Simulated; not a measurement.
**Lu: the effect of target pressure**

Lu:

```
CELL_PARAMETERS angstrom
-1.95411 1.95411 1.95411
1.95411 -1.95411 1.95411
1.95411 1.95411 -1.95411
ATOMIC_POSITIONS crystal
Lu 0.00000 0.00000 0.00000
```

This isn't the form of Lu at room conditions, which is hcp.

Alike in all runs:

| Quantity | Value |
| --- | --- |
| Program | unnamed code |
| Task | relaxation of cell and atoms |
| Functional | PBEsol |
| Potentials or basis | built-in PAW |
| Cutoff | 420 eV (not typed: the program's choice for these potentials) |
| k mesh | 10 × 10 × 10 |
| Occupations | fermi-dirac, width 0.05 eV |
| Spin | no spin polarisation |

Each run relaxes the cell or the atoms first.

```tsv
target pressure	target pressure	relaxed volume (Å³/atom)
0 GPa	-	27.91
2 GPa	2 GPa	26.82
5 GPa	5 GPa	?
10 GPa	10 GPa	23.55
20 GPa	20 GPa	21.08
30 GPa	30 GPa	19.38
```

**Question.** What does the run with target pressure 5 GPa give?

**Answer.** Relaxed volume 25.41 Å³/atom.

Worked out: In Murnaghan's law V^(-B') rises as a straight line in P. The other rows fit best with B' = 3.0, V0 = 27.93 Å³/atom and B0 = 45 GPa, which gives 25.38 Å³/atom at 5 GPa, against the run's 25.41.

Caveats: the plane-wave basis is chosen anew once the cell has moved, so the energies of steps on either side of that aren't comparable; the PAW data sets come from PBE, with cores solved anew for the run's functional, which leaves a small shift of forces and pressure; the volume moved by over 15 % (some runs).

Cost: 6 timed runs behind this (PBEsol cell relaxation) took 3.8 to 7.3 s of wall time each (median 4.8 s), on 2 threads of Arm Neoverse V2. Launch command: `dft run input.yaml --threads 2 --pin off --max-ram 5632MiB --backend cpu --events-out ev --progress --plain --runs-dir out`. The hosts were shared, and the program was a development build.
